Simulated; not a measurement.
**Ti: relaxation of cell and atoms with PBEsol**

Ti:

```xyz
2
Lattice="2.9500 0.0000 0.0000 -1.4750 2.5548 0.0000 0.0000 0.0000 4.6800" Properties=species:S:1:pos:R:3 pbc="T T T"
Ti    1.4750    0.8516    3.5100
Ti    0.0000    1.7032    1.1700
```

* Program: an electronic-structure code
* Task: relaxation of cell and atoms
* Functional: PBEsol
* Potentials or basis: all-electron LAPW, scalar-relativistic
* Basis error allowed: 0.001 eV/atom
* k mesh: 10 × 10 × 6
* Occupations: fermi-dirac, width 0.05 eV
* Spin: no spin polarisation
* Target pressure: 20 GPa

```
Relaxed volume                                         : 14.62 Å³/atom
Relaxed cell                                           : a = 2.772 Å, b = 2.772 Å, c = 4.394 Å, α = 90.00°, β = 90.00°, γ = 120.00°
Space group after relaxing (to 0.05 Å)                 : P6_3/mmc (No. 194)
Energy change on relaxing (the enthalpy is what falls) : +102.0 meV/atom
Ionic steps                                            : 6
Pressure after relaxing                                : 20.0 GPa
```

The path:
```tsv
step	energy change (eV)	largest force (eV/Å)	volume (Å³)
1	0.0000	0.0000	35.27
2	0.0866	0.0000	30.38
3	0.2355	0.0000	29.00
4	0.2027	0.0000	29.26
5	0.2040	0.0000	29.25
6	0.2040	0.0000	29.25
```

Final structure:
```yaml
crystal:
  lattice:
    - [2.77218, 0.00000, 0.00000]
    - [-1.38609, 2.40078, 0.00000]
    - [0.00000, 0.00000, 4.39421]
  atoms:
    - { symbol: Ti, position: [0.66667, 0.33333, 0.75000] }
    - { symbol: Ti, position: [0.33333, 0.66667, 0.25000] }
```

Run time: 33 s on 1 thread of Intel(R) Xeon(R) Platinum 8175M CPU @ 2.50GHz (Skylake/Cascade Lake) (shared host), peak memory 0.35 GiB.

Caveat: the volume moved by over 15 %.
